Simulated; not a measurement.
Space group P4/nmm:1 (No. 129). a = 3.730 Å, b = 3.730 Å, c = 8.390 Å, α = 90.00°, β = 90.00°, γ = 90.00°
```tsv
atom	site	symmetry	x	y	z
Zr	2c	4mm	0.0000	0.5000	0.2619
Ge	2a	-4m2	0.0000	0.0000	0.0000
Se	2c	4mm	0.0000	0.5000	0.6214
```

Equation of state of this ZrGeSe structure (not necessarily the ground state), with shape and atoms relaxed at each volume where symmetry leaves them free. It has no gap at any of these volumes. Method: DFT PBE, scalar-relativistic, plane waves, PAW.

Settings: cutoff 420 eV, Γ-centred mesh 10×10×6 on the computed 6-atom cell, Gaussian smearing of 0.10 eV; no spin polarisation.

| V (Å³/atom) | E − E(largest V) (meV/atom) | P (GPa) |
| --- | --- | --- |
| 17.123 | 96.72 | 17.85 |
| 17.707 | 42.27 | 12.20 |
| 18.290 | 6.77 | 7.43 |
| 18.874 | -12.71 | 3.40 |
| 19.458 | -18.71 | -0.01 |
| 20.041 | -13.49 | -2.79 |
| 20.625 | 0.00 | -4.36 |

Fit a third-order Birch–Murnaghan equation to E(V).

V0 = 19.47 Å³/atom, B0 = 99 GPa, B0' = 5.3.

1 further run of this set didn't finish or converge.

Cost: 7 runs of about 20 core-minutes in all, on Arm Neoverse V1 (shared hosts).